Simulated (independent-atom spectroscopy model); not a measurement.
# KSbO₂: X-ray fluorescence

Material: KSbO₂, density 4.282 g/cm³ (from a DFT-relaxed cell). Calculated with the Sherman equation for a thick sample under monochromatic light: primary fluorescence only, ideal detector. Only a fixed set of main lines is modelled (Kα, Kβ; from Sc Lℓ, Lη, Lα, Lβ1-4,6,15, Lγ1-3; from Gd Mα and Mβ, which are rough), and Siegbahn partners within 80 eV are merged at their weighted mean. Lines under 1 keV or 0.3 % are left out.

Conditions: 20.216 keV photons, incidence 60°, take-off 40° from the surface.

```tsv
energy (keV)	assignment	relative intensity	depth (μm)
3.188	Sb Lℓ	2.8	3.5
3.313	K Kα1,2	53.2	3.8
3.437	Sb Lη	1.3	4.2
3.590	K Kβ1,3	7.5	4.6
3.604	Sb Lα1,2	100.0	4.7
3.844	Sb Lβ1	36.2	3.3
3.915	Sb Lβ3,4	30.6	3.4
3.980	Sb Lβ6	0.59	3.6
4.101	Sb Lβ2,15	10.3	3.8
4.349	Sb Lγ1	3.2	2.2
4.600	Sb Lγ2,3	3.7	2.0
```

The depth is the 1/e sampling depth of each line in this geometry.

Q: How do the shares of the listed intensity compare with the atomic fractions?

A: Sb: 75.6 % of the intensity, 25.0 % of the atoms; K: 24.4 % of the intensity, 25.0 % of the atoms. Excitation, fluorescence yield and absorption in the matrix differ from line to line. No peak is listed for O (not excited, outside the range or under the cut).
